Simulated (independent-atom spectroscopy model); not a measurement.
Simulated microprobe data: single-scattering Monte Carlo (8000 tracks, Dirac elastic cross sections, Joy-Luo stopping), k-ratios against notional pure-element standards, absorption on the way out, no fluorescence or Coster-Kronig feeding. H to Be give no line.

Q: At 10 keV and take-off angle 40° a compound of density 6.177 g/cm³ gives the k-ratios Mo Lα 0.537, Pb Mα 0.166, S Kα 0.289. It holds only these elements. What is its simplest formula?

A: The composition follows by iterating the matrix correction: Mo₆PbS₈, with mass fractions Mo 55.4 %, Pb 19.9 %, S 24.7 %. The matrix corrections, mass fraction over k-ratio, are Mo 1.03, Pb 1.20, S 0.85; the escaping fractions of the generated X-rays are Mo 0.92, Pb 0.93, S 0.92.

Run: 0.30 s of CPU time on 1 thread of Intel(R) Xeon(R) Processor @ 2.60GHz (shared host), peak memory 0.87 GiB. The time includes the standards where they had not yet been cached.
